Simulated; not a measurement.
# InP (P6_3mc), axial (c/a) deformation path

Theory: DFT LDA, scalar-relativistic, plane waves, PAW. Cutoff 420 eV, Γ-centred 12×12×6 k-points, Gaussian smearing of 0.05 eV. No spin polarisation. Energies are free energies at this smearing, counted from the undisturbed cell; pressure is positive in compression.

The undisturbed cell (as given, not relaxed at this level; it stands at -2.6 GPa; this wurtzite form isn't the usual structure):

```
In P
1.0
     4.16811    0.00000    0.00000
    -2.08406    3.60969    0.00000
     0.00000    0.00000    6.83999
In P
2 2
Direct
  0.66667 0.33333 0.50020
  0.33333 0.66667 0.00020
  0.66667 0.33333 0.87480
  0.33333 0.66667 0.37480
```

At fixed volume and fractional coordinates, lengths along (0.000, 0.000, 1.000) are scaled against those across it; ρ is that ratio over its starting value.

```tsv
ρ	ΔE (meV/atom)	pressure (GPa)	gap on the mesh (eV)
0.800	?	4.0	0.00
0.850	221.3	0.8	0.00
0.920	54.2	-1.7	0.45
0.960	12.6	-2.4	0.47
1.000	0.0	-2.6	0.42
1.050	15.6	-2.4	0.31
1.100	57.3	-1.7	0.15
1.200	192.9	0.5	0.00
1.300	367.9	?	0.00
```

Where the gap reads zero the k-mesh, chosen for the insulator, is on the coarse side.

(1) Give the withheld values.

Results:

(1) ΔE (meV/atom) at ρ = 0.800: 440.7; pressure (GPa) at ρ = 1.300: 3.3.

Cost: 9 runs of about 4.5 core-minutes in all, on Intel Xeon Processor @ 2.50GHz (Skylake/Cascade Lake) (shared hosts).